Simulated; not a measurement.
The system is Al2O3.

```
Al O
1.0
     4.43348   -2.86990    0.00000
     4.43348    2.86990    0.00000
    -2.18855    0.00000    4.65786
Al O
4 6
Direct
  0.74202 0.92725 0.41896
  0.25798 0.07275 0.58104
  0.92725 0.74202 0.91896
  0.07275 0.25798 0.08104
  0.39269 0.18062 0.35495
  0.95736 0.04264 0.25000
  0.81938 0.60731 0.14505
  0.60731 0.81938 0.64505
  0.04264 0.95736 0.75000
  0.18062 0.39269 0.85495
```

The cell comes from a database or a generator and needn't be the stable form of this composition.

| Quantity | Value |
| --- | --- |
| Program | unnamed code |
| Task | relaxation of cell and atoms |
| Functional | r2SCAN |
| Potentials or basis | built-in PAW |
| Cutoff | 500 eV (not typed: the program's choice for these potentials) |
| k mesh | 6 × 6 × 6 |
| Occupations | fermi-dirac, width 0.05 eV |
| Spin | no spin polarisation |

At the start: volume 11.85 Å³/atom.

Question: Where does the relaxation end?

Answer: It ends after 8 steps and the volume is 11.56 Å³/atom (-2.5 %); space group C2/c (No. 15, to 0.05 Å).

The path:
```tsv
step	energy change (eV)	largest force (eV/Å)	volume (Å³)
1	0.0000	0.2251	118.53
2	-0.0341	0.1389	117.10
3	-0.0526	0.0224	115.22
4	-0.0528	0.0575	115.43
5	-0.0534	0.0164	115.51
6	-0.0534	0.0151	115.60
7	-0.0534	0.0030	115.60
8	-0.0522	0.0030	115.60
```

Final structure:
```
Al O
1.0
     4.37059   -2.85254    0.02613
     4.37059    2.85254    0.02613
    -2.13006    0.00000    4.62357
Al O
4 6
Direct
  0.74400 0.92568 0.42032
  0.25600 0.07432 0.57968
  0.92568 0.74400 0.92032
  0.07432 0.25600 0.07968
  0.39530 0.17658 0.34926
  0.95867 0.04133 0.25000
  0.82342 0.60470 0.15074
  0.60470 0.82342 0.65074
  0.04133 0.95867 0.75000
  0.17658 0.39530 0.84926
```

Caveat: the plane-wave basis is chosen anew once the cell has moved, so the energies of steps on either side of that aren't comparable; the PAW data sets come from PBE, with cores solved anew for the run's functional, which leaves a small shift of forces and pressure.

The r2SCAN cell relaxation behind this (10 atoms in its input) took 87 s of wall time on 4 threads of Arm Neoverse V1, with a peak memory of 0.75 GiB. The command was `dft run input.yaml --threads 4 --pin off --max-ram 11264MiB --backend cpu --events-out ev --progress --plain --runs-dir out`. The host was shared, and the program was a development build.
